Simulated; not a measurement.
# BPO4: ¹⁷O NMR of the central transition

Cell: a Materials Project structure (computed, not necessarily an observed phase), taken as it stands.

Space group P3_121 (No. 152); a = 4.4610, c = 9.9120 Å, γ = 120.00°.

```csv
site,Wyckoff,site symmetry,x,y,z
B,3a,.2.,0.4656,0.0000,0.3333
P,3b,.2.,0.4648,0.0000,0.8333
O7,6c,1,0.7285,0.1355,0.7189
O8,6c,1,0.2820,0.4054,0.1098
```

One atom of each set is listed.

Method: Kohn–Sham DFT, r2SCAN, plane waves and PAW, scalar-relativistic, 500 eV cutoff, Γ-centred 5×5×2 k-points, Fermi–Dirac smearing 0.02 eV.

¹⁷O has I = 5/2 and Q = -25.58 mb (Pyykkö 2018); at 23.5 T its Larmor frequency is ν₀ = 135.7 MHz. Only the quadrupole interaction is simulated: positions count from each site's isotropic chemical shift, and J coupling is left out, as are shift anisotropy and dipolar coupling, which fast spinning averages.

Problem. What does the ¹⁷O spectrum (fast magic-angle spinning) show for each site?

Solution. 

| site | first shell | C_Q (MHz) | η | P_Q (MHz) | δ_QIS (ppm) | breadth (kHz) |
| --- | --- | --- | --- | --- | --- | --- |
| O7 | 1 B at 1.46 Å, 1 P at 1.52 Å, angle 139° | -8.04 | 0.29 | 8.15 | -21.7 | 6.73 |
| O8 | 1 B at 1.46 Å, 1 P at 1.52 Å, angle 139° | -8.10 | 0.27 | 8.20 | -21.9 | 6.79 |

δ_QIS = −(ν_Q²/30ν₀²)[I(I+1) − 3/4](1 + η²/3) × 10⁶ ppm with ν_Q = 3|C_Q|/[2I(2I−1)]; it falls as 1/B₀² in ppm, and the breadth as 1/B₀ in kHz.

At O7 and O8 V_zz runs parallel to the line that joins its two neighbours (within 5°) in each case.

The largest force is 0.3 eV/Å, so the atoms aren't at the calculated equilibrium and relaxing them would move these values.

Run time: the run behind this (18 atoms in its input) needed 69 s of wall time on one thread of Arm Neoverse N1. Command: `dft run input.yaml --threads 1 --pin off --max-ram 2560MiB --backend cpu --events-out ev --progress --plain --runs-dir out`. The host was shared, so the time is rough. The program was a development build.
